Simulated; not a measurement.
Runs of the program on Al. The structure is hexagonal, space group P6_3/mmc (No. 194). Conventional cell: a = 2.827 Å, b = 2.827 Å, c = 9.186 Å, α = 90.00°, β = 90.00°, γ = 120.00°. Al (site symmetry -6m2) has 12 Al at 2.82 to 2.83 Å as nearest neighbours. Around Al (site symmetry -3m) lie 12 Al at 2.82 to 2.83 Å. This isn't the form of Al at room conditions, which is fcc.

```csv
task,level,cutoff (eV),basis error allowed,pressure (GPa)
band structure,PBEsol,122,0.002 eV/atom,2.0
band structure,r2SCAN,122,0.002 eV/atom,(a)
single point,PBEsol,137,0.001 eV/atom,2.0
band structure,LDA,123,0.002 eV/atom,0.0
```

Alike in all rows: potentials or basis all-electron LAPW, scalar-relativistic; no spin polarisation; cell as given; k mesh 11 × 11 × 3; smearing fermi-dirac 0.05 eV.

Question: Estimate the missing entries.

Answer: (a) 0.6.

Not every run made on this cell is shown here.

Timing: 4 timed runs behind this (inputs of 4 atoms) took 3.2 to 11 s of wall time each, on 2 threads of AMD EPYC 7R43 (Zen 3). The hosts were shared with other jobs. The program was a development build.
